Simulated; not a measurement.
**WO2: how settings move the results**

The task, for WO2: test the k-point mesh on the displaced cell.

Program: an electronic-structure code. Level of theory: DFT PBE, scalar-relativistic, plane waves, PAW. These are calculated values, not measurements.

1 further run of the same task is left out (for a broken database entry).

## Step 1: The system as given

It takes space group P4_2/mnm (No. 136, tetragonal). Conventional cell: a = 4.860 Å, b = 4.860 Å, c = 2.770 Å, α = 90.00°, β = 90.00°, γ = 90.00°. W (site symmetry mmm) is surrounded by 6 O at 1.95 to 2.06 Å. O (site symmetry m2m) is surrounded by 3 W at 1.95 to 2.06 Å.

Structure file:

```cif
data_structure
_symmetry_space_group_name_H-M 'P4_2/mnm'
_symmetry_Int_Tables_number 136
_cell_length_a 4.8600
_cell_length_b 4.8600
_cell_length_c 2.7700
_cell_angle_alpha 90.000
_cell_angle_beta 90.000
_cell_angle_gamma 90.000
_cell_volume 65.43
loop_
_atom_site_label
_atom_site_type_symbol
_atom_site_symmetry_multiplicity
_atom_site_Wyckoff_symbol
_atom_site_fract_x
_atom_site_fract_y
_atom_site_fract_z
_atom_site_occupancy
W1 W 2 a 0.00000 0.00000 0.00000 1
O1 O 4 f 0.30000 0.30000 0.00000 1
```

The structure comes from the Crystallography Open Database; it is used as listed.

## Step 2: The base input

input.yaml reads:

```yaml
crystal:
  lattice:
    - [4.86, 0.0, 0.0]
    - [0.0, 4.86, 0.0]
    - [0.0, 0.0, 2.77]
  atoms:
    - { symbol: W, position: [0.0, 0.0, 0.0] }
    - { symbol: W, position: [0.5, 0.5, 0.5] }
    - { symbol: O, position: [0.3, 0.3, 0.0] }
    - { symbol: O, position: [0.2, 0.8, 0.5] }
    - { symbol: O, position: [0.7, 0.7, 0.0] }
    - { symbol: O, position: [0.8, 0.2, 0.5] }
basis:
  ecutwfc: 420
kpoints:
  mp_grid: { grid: [8, 8, 12] }
hamiltonian:
  xc: pbe
scf:
  occupations: { method: gaussian, width: 0.1 }
output:
  forces: true
  stress: true
  eigenvalues: true
  populations: true
```

It was run beforehand and gave: -3839.9214 eV/atom at zero smearing, pressure 20.66 GPa, largest force 3.620 eV/Å, no gap on the mesh, in 6 SCF cycles and 15 s.

The runs on the displaced cell use a copy made earlier, with the atoms moved and the axes strained (about 1 %) at random, so that forces and shear stress do not vanish.

## Step 3: K-point mesh on the displaced cell set to 1×1×1

input.yaml reads:

```yaml
crystal:
  lattice:
    - [4.8732323202, 0.0274869484, -0.0197406799]
    - [0.0274869484, 4.9155425155, -0.0252808083]
    - [-0.0112513752, -0.0144090204, 2.7686573063]
  atoms:
    - { symbol: W, position: [0.0068400154, 0.0113037868, -0.0242894911] }
    - { symbol: W, position: [0.4942313582, 0.4897695669, 0.5187913041] }
    - { symbol: O, position: [0.302541201, 0.299631548, -0.0015557621] }
    - { symbol: O, position: [0.2047093234, 0.7907559533, 0.5259854683] }
    - { symbol: O, position: [0.7030303844, 0.7101253258, -0.008934161] }
    - { symbol: O, position: [0.7855380976, 0.2105775059, 0.4772968422] }
basis:
  ecutwfc: 420
kpoints:
  mp_grid: { grid: [1, 1, 1] }
hamiltonian:
  xc: pbe
scf:
  occupations: { method: gaussian, width: 0.1 }
output:
  forces: true
  stress: true
  eigenvalues: true
```

The run is started by

```
> dft run input.yaml --threads 1 --pin off --max-ram 2560MiB --backend cpu --events-out ev --progress --plain --runs-dir out
```

Output, cut to the lines that bear on the results:

```text
Warning: RAYON_NUM_THREADS=1 ignored (pool sized by the plan → 1); use --threads N
[...]
Pseudopotentials: kind: paw
Pseudopotential: W, paw, valence charge 14, recommended cutoff 420 eV (normal), W.paw
Pseudopotential: O, paw, valence charge 6, recommended cutoff 420 eV (normal), O.paw
Functional definition: PBE
[...]
Crystal: 6 atoms, lattice volume = 66.317 Å³
Basis set: ecut = 420 eV, 1307 PW (Γ), exchange–correlation on 72×72×40 points (8 copies of the dense FFT grid, shifted against one another)
Bands: 32, of which v1, the nominal top of the filled ones, is band 26 counted from 1 (25 counted from 0)
Symmetry: 1 space group operations
Space group: P1 (ITA 1), of the structure as read, at distance tolerance 4.0e-5 Å
k-points: 1
[...]
SCF iter   1: F=—  HF=-23037.148493 eV  |F-HF|=—  |Δ(HF+E_count)|=         —  Δρ=8.64e-2  dr2=3.37e0  ethr=1.77e-3  ⟨swp⟩=5.0  Hψ=133  notcnv=0
[...]
SCF iter  10: F=-23036.043020 eV  HF=-23036.043020 eV  |F-HF|=3.87e-8  |Δ(HF+E_count)|=   4.40e-7  Δρ=9.99e-6  dr2=6.42e-8  ethr=1.92e-10  ⟨swp⟩=7.0  Hψ=139  notcnv=0
[...]
SCF converged after 10 iterations
Free energy (F): -23036.043020 eV
[...]
E sigma→0 (E₀):  -23036.043020 eV
Fermi energy:    13.931546 eV
[...]
--- Forces (eV/Å), atoms counted from 1 ---
  atom   1  W     -0.89481927    -1.03715974     1.80890568
  atom   2  W      3.98537580     4.15874216    -1.66821721
  atom   3  O     -0.90610937    -0.40762192     0.79555813
  atom   4  O     -1.78126436     1.85342054    -2.60689919
  atom   5  O     -2.55541315    -2.51886222     1.35452203
  atom   6  O      2.15217497    -2.04838634     0.31620264
[...]
--- Stress (GPa, compression-positive) ---
       24.999927      -2.093434      -3.804571
       -2.093434      22.997970       8.735605
       -3.804573       8.735607      17.619508
  P = ⅓ Tr σ = 21.8725 GPa (218.725 kbar)
--- Band table (eV) ---
[...]
```

It took 1.6 s on 1 thread of Intel Xeon Platinum 8259CL at 2.50GHz (Skylake/Cascade Lake), shared host; peak memory 0.48 GiB.

Result: -3839.3405 eV/atom at zero smearing, pressure 21.87 GPa, largest force 5.997 eV/Å and a gap of 1.06 eV on the mesh.

## Step 4: K-point mesh on the displaced cell set to 2×2×2

input.yaml, as its differences from that of step 3:

```diff
@@ -15,3 +15,3 @@
 kpoints:
-  mp_grid: { grid: [1, 1, 1] }
+  mp_grid: { grid: [2, 2, 2] }
 hamiltonian:
```

The run is started by

```
> dft run input.yaml --threads 1 --pin off --max-ram 2560MiB --backend cpu --events-out ev --progress --plain --runs-dir out
```

Output, cut to the lines that bear on the results:

```text
Warning: RAYON_NUM_THREADS=1 ignored (pool sized by the plan → 1); use --threads N
[...]
[... 4 set-up lines as earlier in the session ...]
[...]
Crystal: 6 atoms, lattice volume = 66.317 Å³
Basis set: ecut = 420 eV, 1307 PW (Γ), exchange–correlation on 72×72×40 points (8 copies of the dense FFT grid, shifted against one another)
Bands: 32, of which v1, the nominal top of the filled ones, is band 26 counted from 1 (25 counted from 0)
[... 2 set-up lines as earlier in the session ...]
k-points: 8
[...]
SCF iter   1: F=—  HF=-23040.774859 eV  |F-HF|=—  |Δ(HF+E_count)|=         —  Δρ=1.95e-2  dr2=2.08e-1  ethr=1.77e-3  ⟨swp⟩=5.8  Hψ=1081  notcnv=0
[...]
SCF iter   7: F=-23040.712604 eV  HF=-23040.712604 eV  |F-HF|=2.20e-8  |Δ(HF+E_count)|=   5.60e-8  Δρ=1.17e-5  dr2=9.11e-8  ethr=1.92e-10  ⟨swp⟩=8.6  Hψ=1348  notcnv=0
[...]
SCF converged after 7 iterations
Free energy (F): -23040.712604 eV
[...]
E sigma→0 (E₀):  -23040.702448 eV
Entropy (-TS):   -0.020311 eV (-3.385 meV/atom)
Fermi energy:    14.889186 eV
[...]
--- Forces (eV/Å), atoms counted from 1 ---
  atom   1  W     -1.11900570    -0.90068415     1.68961897
  atom   2  W      3.75114711     4.51295497    -1.69311856
  atom   3  O     -4.52550818    -4.22085806     0.53782166
  atom   4  O      1.99438837    -1.86021327    -1.49416685
  atom   5  O      1.00930445     0.93119922     0.66345210
  atom   6  O     -1.11039153     1.53765308     0.29641513
[...]
--- Stress (GPa, compression-positive) ---
       16.404788      -1.613208      -1.283306
       -1.613207      14.960095       3.682804
       -1.283306       3.682802      -3.111081
  P = ⅓ Tr σ = 9.4179 GPa (94.179 kbar)
--- Band table (eV; the first three rows and the last of 8) ---
[...]
```

Run time: 2.5 s. Hardware: 1 thread of Intel Xeon Platinum 8259CL at 2.50GHz (Skylake/Cascade Lake), shared host; peak memory 0.5 GiB.

Result: -3840.1171 eV/atom at zero smearing, pressure 9.42 GPa, largest force 6.212 eV/Å and no gap on the mesh.

## Step 5: K-point mesh on the displaced cell set to 2×2×4

input.yaml, as its differences from that of step 4:

```diff
@@ -15,3 +15,3 @@
 kpoints:
-  mp_grid: { grid: [2, 2, 2] }
+  mp_grid: { grid: [2, 2, 4] }
 hamiltonian:
```

The run is started by

```
> dft run input.yaml --threads 1 --pin off --max-ram 2560MiB --backend cpu --events-out ev --progress --plain --runs-dir out
```

Output, cut to the lines that bear on the results:

```text
[...]
SCF converged after 7 iterations
Free energy (F): -23039.473705 eV
[...]
E sigma→0 (E₀):  -23039.466865 eV
Entropy (-TS):   -0.013679 eV (-2.280 meV/atom)
Fermi energy:    14.867158 eV
[...]
--- Forces (eV/Å), atoms counted from 1 ---
  atom   1  W     -1.00056109    -0.88718149     1.63064067
  atom   2  W      2.16195837     3.02383210    -1.50815786
  atom   3  O     -3.00081936    -2.73569221     0.43766215
  atom   4  O      1.46466801    -1.66015815    -1.27103603
  atom   5  O      1.30621183     1.27186318     0.54607452
  atom   6  O     -0.93146628     0.98735409     0.16480923
[...]
--- Stress (GPa, compression-positive) ---
       12.183123      -1.665381      -1.344815
       -1.665380      10.915716       3.905340
       -1.344815       3.905340      21.279264
  P = ⅓ Tr σ = 14.7927 GPa (147.927 kbar)
--- Band table (eV; the first three rows and the last of 12) ---
[...]
```

Run time: 3.5 s. Hardware: 1 thread of Intel Xeon Platinum 8259CL at 2.50GHz (Skylake/Cascade Lake), shared host; peak memory 0.49 GiB.

This run gives -3839.9111 eV/atom at zero smearing, pressure 14.79 GPa, largest force 4.084 eV/Å and no gap on the mesh.

## Step 6: K-point mesh on the displaced cell: 4×4×4

input.yaml, as its differences from that of step 5:

```diff
@@ -15,3 +15,3 @@
 kpoints:
-  mp_grid: { grid: [2, 2, 4] }
+  mp_grid: { grid: [4, 4, 4] }
 hamiltonian:
```

The run is started by

```
> dft run input.yaml --threads 1 --pin off --max-ram 2560MiB --backend cpu --events-out ev --progress --plain --runs-dir out
```

Output, cut to the lines that bear on the results:

```text
Warning: RAYON_NUM_THREADS=1 ignored (pool sized by the plan → 1); use --threads N
[...]
[... 4 set-up lines as earlier in the session ...]
[...]
Crystal: 6 atoms, lattice volume = 66.317 Å³
Basis set: ecut = 420 eV, 1307 PW (Γ), exchange–correlation on 72×72×40 points (8 copies of the dense FFT grid, shifted against one another)
Bands: 32, of which v1, the nominal top of the filled ones, is band 26 counted from 1 (25 counted from 0)
[... 2 set-up lines as earlier in the session ...]
k-points: 36 of 64 (time reversal used)
[...]
SCF iter   1: F=—  HF=-23039.421288 eV  |F-HF|=—  |Δ(HF+E_count)|=         —  Δρ=7.93e-3  dr2=3.69e-2  ethr=1.77e-3  ⟨swp⟩=5.8  Hψ=4887  notcnv=0
[...]
SCF iter   6: F=-23039.420355 eV  HF=-23039.420355 eV  |F-HF|=3.30e-8  |Δ(HF+E_count)|=   2.34e-7  Δρ=1.16e-5  dr2=7.13e-8  ethr=1.92e-10  ⟨swp⟩=7.1  Hψ=5681  notcnv=0
[...]
SCF converged after 6 iterations
Free energy (F): -23039.420355 eV
[...]
E sigma→0 (E₀):  -23039.413262 eV
Entropy (-TS):   -0.014186 eV (-2.364 meV/atom)
Fermi energy:    14.874908 eV
[...]
--- Forces (eV/Å), atoms counted from 1 ---
  atom   1  W     -0.87616618    -0.81053480     1.55375004
  atom   2  W      2.11496509     2.96031421    -1.49578188
  atom   3  O     -2.88955794    -2.57747657     0.39440104
  atom   4  O      1.28292939    -1.50332570    -1.33222273
  atom   5  O      1.14511201     1.15414379     0.54821665
  atom   6  O     -0.77738347     0.77674522     0.33166710
[...]
--- Stress (GPa, compression-positive) ---
       12.316187      -2.346422      -1.683249
       -2.346423      11.031070       4.362763
       -1.683249       4.362762      20.292971
  P = ⅓ Tr σ = 14.5467 GPa (145.467 kbar)
--- Band table (eV; the first three rows and the last of 36) ---
[...]
```

Wall time 11 s (1 thread of Intel Xeon Platinum 8259CL at 2.50GHz (Skylake/Cascade Lake), shared host); peak memory 0.53 GiB.

This run gives -3839.9022 eV/atom at zero smearing, pressure 14.55 GPa, largest force 3.934 eV/Å and no gap on the mesh.

## Step 7: K-point mesh on the displaced cell: 4×4×6

input.yaml, as its differences from that of step 6:

```diff
@@ -15,3 +15,3 @@
 kpoints:
-  mp_grid: { grid: [4, 4, 4] }
+  mp_grid: { grid: [4, 4, 6] }
 hamiltonian:
```

The run is started by

```
> dft run input.yaml --threads 1 --pin off --max-ram 2560MiB --backend cpu --events-out ev --progress --plain --runs-dir out
```

Output, cut to the lines that bear on the results:

```text
Warning: RAYON_NUM_THREADS=1 ignored (pool sized by the plan → 1); use --threads N
[...]
[... 4 set-up lines as earlier in the session ...]
[...]
Crystal: 6 atoms, lattice volume = 66.317 Å³
Basis set: ecut = 420 eV, 1307 PW (Γ), exchange–correlation on 72×72×40 points (8 copies of the dense FFT grid, shifted against one another)
Bands: 32, of which v1, the nominal top of the filled ones, is band 26 counted from 1 (25 counted from 0)
[... 2 set-up lines as earlier in the session ...]
k-points: 52 of 96 (time reversal used)
[...]
SCF iter   1: F=—  HF=-23039.751450 eV  |F-HF|=—  |Δ(HF+E_count)|=         —  Δρ=7.65e-3  dr2=2.87e-2  ethr=1.77e-3  ⟨swp⟩=5.8  Hψ=7086  notcnv=0
[...]
SCF iter   7: F=-23039.747052 eV  HF=-23039.747052 eV  |F-HF|=5.95e-9  |Δ(HF+E_count)|=   3.24e-8  Δρ=4.70e-6  dr2=1.23e-8  ethr=1.92e-10  ⟨swp⟩=9.2  Hψ=7083  notcnv=0
[...]
SCF converged after 7 iterations
Free energy (F): -23039.747052 eV
[...]
E sigma→0 (E₀):  -23039.739359 eV
Entropy (-TS):   -0.015386 eV (-2.564 meV/atom)
Fermi energy:    14.818777 eV
[...]
--- Forces (eV/Å), atoms counted from 1 ---
  atom   1  W     -1.06090075    -0.87620786     1.71392747
  atom   2  W      2.70885403     3.61019407    -1.57996054
  atom   3  O     -3.54152087    -3.28852812     0.38813191
  atom   4  O      1.65967572    -1.70021658    -1.58036916
  atom   5  O      1.17984562     1.11965958     0.66859518
  atom   6  O     -0.94591450     1.13514429     0.38968178
[...]
--- Stress (GPa, compression-positive) ---
       14.641827      -2.093134      -1.815918
       -2.093134      13.345094       5.031372
       -1.815918       5.031372      13.065528
  P = ⅓ Tr σ = 13.6841 GPa (136.841 kbar)
--- Band table (eV; the first three rows and the last of 52) ---
[...]
```

It took 15 s on 1 thread of Intel Xeon Platinum 8259CL at 2.50GHz (Skylake/Cascade Lake), shared host; peak memory 0.55 GiB.

Result: -3839.9566 eV/atom at zero smearing, pressure 13.68 GPa, largest force 4.848 eV/Å and no gap on the mesh.

## Step 8: K-point mesh on the displaced cell set to 4×4×8

input.yaml, as its differences from that of step 7:

```diff
@@ -15,3 +15,3 @@
 kpoints:
-  mp_grid: { grid: [4, 4, 6] }
+  mp_grid: { grid: [4, 4, 8] }
 hamiltonian:
```

The run is started by

```
> dft run input.yaml --threads 1 --pin off --max-ram 2560MiB --backend cpu --events-out ev --progress --plain --runs-dir out
```

Output, cut to the lines that bear on the results:

```text
Warning: RAYON_NUM_THREADS=1 ignored (pool sized by the plan → 1); use --threads N
[...]
[... 4 set-up lines as earlier in the session ...]
[...]
Crystal: 6 atoms, lattice volume = 66.317 Å³
Basis set: ecut = 420 eV, 1307 PW (Γ), exchange–correlation on 72×72×40 points (8 copies of the dense FFT grid, shifted against one another)
Bands: 32, of which v1, the nominal top of the filled ones, is band 26 counted from 1 (25 counted from 0)
[... 2 set-up lines as earlier in the session ...]
k-points: 68 of 128 (time reversal used)
[...]
SCF iter   1: F=—  HF=-23039.655060 eV  |F-HF|=—  |Δ(HF+E_count)|=         —  Δρ=6.34e-3  dr2=2.26e-2  ethr=1.77e-3  ⟨swp⟩=5.8  Hψ=9245  notcnv=0
[...]
SCF iter   6: F=-23039.654025 eV  HF=-23039.654025 eV  |F-HF|=1.20e-8  |Δ(HF+E_count)|=   1.10e-7  Δρ=1.41e-5  dr2=6.82e-8  ethr=1.92e-10  ⟨swp⟩=7.6  Hψ=11219  notcnv=0
[...]
SCF converged after 6 iterations
Free energy (F): -23039.654025 eV
[...]
E sigma→0 (E₀):  -23039.647298 eV
Entropy (-TS):   -0.013456 eV (-2.243 meV/atom)
Fermi energy:    14.869925 eV
[...]
--- Forces (eV/Å), atoms counted from 1 ---
  atom   1  W     -0.95001236    -0.81085794     1.63268677
  atom   2  W      2.47522764     3.36986252    -1.54101658
  atom   3  O     -3.30145266    -3.01529161     0.38944187
  atom   4  O      1.50629290    -1.63681747    -1.48027303
  atom   5  O      1.14477598     1.11963528     0.61463753
  atom   6  O     -0.87485723     0.97347266     0.38454010
[...]
--- Stress (GPa, compression-positive) ---
       14.253887      -2.309355      -1.850391
       -2.309355      12.950465       4.864468
       -1.850391       4.864467      14.495386
  P = ⅓ Tr σ = 13.8999 GPa (138.999 kbar)
--- Band table (eV; the first three rows and the last of 68) ---
[...]
```

Wall time 19 s (1 thread of Intel Xeon Platinum 8259CL at 2.50GHz (Skylake/Cascade Lake), shared host); peak memory 0.57 GiB.

Result: -3839.9412 eV/atom at zero smearing, pressure 13.90 GPa, largest force 4.488 eV/Å and no gap on the mesh.

## Step 9: What the k-point mesh on the displaced cell changes

ΔE: energy per atom at zero smearing, less that of the run at 6×6×10. Pressure is positive in compression.

```csv
mesh,ΔE (meV/atom),pressure (GPa),largest change of a force component (eV/Å),gap on the mesh (eV),irreducible points,SCF cycles,CPU time
1×1×1,609,21.87,3.729,1.057,1,10,1.5 s
2×2×2,-168,9.42,1.141,none,8,7,2.5 s
2×2×4,38.0,14.79,0.493,none,12,7,3.5 s
4×4×4,46.9,14.55,0.595,none,36,6,11 s
4×4×6,-7.42,13.68,0.116,none,52,7,15 s
4×4×8,7.93,13.90,0.157,none,68,6,19 s
6×6×10,0.00,13.76,0.000,none,184,6,40 s
```

CPU times come from a shared host, so they are rough.

## Step 10: Outcome

| quantity | value |
| --- | --- |
| k-point mesh on the displaced cell: within 10 and 1 meV/atom of 6×6×10 from | 4×4×6; none of the others |

What this shows: The last step in the k-point mesh on the displaced cell still changes the energy by 7.93 meV/atom: the series is not settled to 1 meV/atom. The gaps on the coarsest meshes are artefacts of sampling: the crystal is a metal on the dense ones. The error changes sign along the series, since a k mesh isn't variational, and a metal needs dense meshes to resolve its Fermi surface. Forces come within 0.01 eV/Å only at the reference itself. The listed cell is far from this method's equilibrium (20.7 GPa, forces up to 3.62 eV/Å), so its values are not those of the relaxed crystal. These runs have no spin-orbit coupling; with W it would split and shift bands. The final runs have no spin polarisation, so no magnetic state was tried and one may lie lower.
